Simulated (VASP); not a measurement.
Mg2Ge under changes of volume

One of the cells (22.053 Å³/atom); the others are scaled copies at fixed shape and fractional positions:

```
CELL_PARAMETERS angstrom
0.00000 3.21012 3.21012
3.21012 0.00000 3.21012
3.21012 3.21012 0.00000
ATOMIC_POSITIONS crystal
Ge 0.00000 0.00000 0.00000
Mg 0.75000 0.75000 0.75000
Mg 0.25000 0.25000 0.25000
```

| Property | Result |
| --- | --- |
| Program | VASP 6.6.1 |
| Functional | PBE |
| Potentials or basis | VASP PAW PBE potentials, release 64 (Ge_d, Mg) |
| Cutoff | 520 eV |
| k mesh | 7 × 7 × 7 |
| Occupations | fermi-dirac, width 0.05 eV |
| Spin | no spin polarisation |

```csv
volume (Å³/atom),energy over the lowest point (meV/atom),pressure (GPa),gap on the mesh (eV)
20.324,?,?,?
20.756,12.14,3.3,0.24
21.188,4.96,2.0,0.26
22.053,0.00,-0.2,0.29
22.486,1.63,-1.1,0.31
22.918,5.64,-1.9,0.32
```

What does the run at 20.324 Å³/atom give?

Energy over the lowest point 22.90 meV/atom; pressure 4.7 GPa; gap on the mesh 0.23 eV.

Worked out: A Birch-Murnaghan fit of order 3 (a polynomial in V^(-2/3)) to the other rows has its minimum at 22.00 Å³/atom with B0 = V·E''(V) = 50 GPa and B' = 4.2. It gives 22.91 meV/atom at 20.324 Å³/atom, against the run's 22.90, and -dE/dV = 4.7 GPa, against 4.7. A straight line through the other rows of the gap, of slope 0.815 eV per unit of ln V, extrapolates to 0.22 eV, against the run's 0.23.

Energies are extrapolated to zero smearing.

Caveats: an odd mesh through Γ misses points on the zone boundary, where band edges often lie. Spin-orbit coupling on Ge is left out.

Run times: 6 timed runs behind this (PBE equation of state; inputs of 3 atoms) took 21 to 25 s of wall time each (median 23 s), on one MPI rank of Intel Xeon Platinum 8488C (Sapphire Rapids). Launch command: `mpirun -np 1 vasp_std > vasp.out`. The hosts were shared with other jobs.
